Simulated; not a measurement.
KBr: a jump of Na

Level of theory: DFT PBE, scalar-relativistic, plane waves, PAW. (420 eV cutoff, 2×2×2 k-mesh, Gaussian smearing of 0.02 eV, no spin polarisation)

Host crystal, relaxed:

```cif
data_structure
_symmetry_space_group_name_H-M 'P 1'
_symmetry_Int_Tables_number 1
_cell_length_a 4.7376
_cell_length_b 4.7376
_cell_length_c 4.7376
_cell_angle_alpha 60.000
_cell_angle_beta 60.000
_cell_angle_gamma 60.000
_cell_volume 75.19
loop_
_atom_site_label
_atom_site_type_symbol
_atom_site_fract_x
_atom_site_fract_y
_atom_site_fract_z
_atom_site_occupancy
K1 K 0.00000 0.00000 0.00000 1
Br1 Br 0.50000 0.50000 0.50000 1
```

In a supercell of 16 host sites with charge +1, interstitial Na hops to an equivalent place, moving 3.29 Å between the relaxed ends. Climbing-image nudged elastic band at fixed cell with images 0 (start) to 6 (end), the path measured over all atoms, converged to 0.05 eV/Å; the order of the saddle wasn't checked, and the small cell leaves errors of about a tenth of an eV.

Supercell rows in host cell vectors: 0 -2 2; 0 -2 0; 2 -2 0. Na was set at (0.250, 0.250, 0.250) of the host cell.

At the relaxed start Na has 4 Br at 2.79 Å.

Q: What barrier does the band give, and what surrounds the atom at the top?

A: 0.74 eV at image 3, where Na has 2 Br at 2.62 Å, 2 K at 2.96 Å.

Cost: 1 run of about 16 core-minutes, on Intel Xeon Processor @ 2.50GHz (Skylake/Cascade Lake) (shared hosts).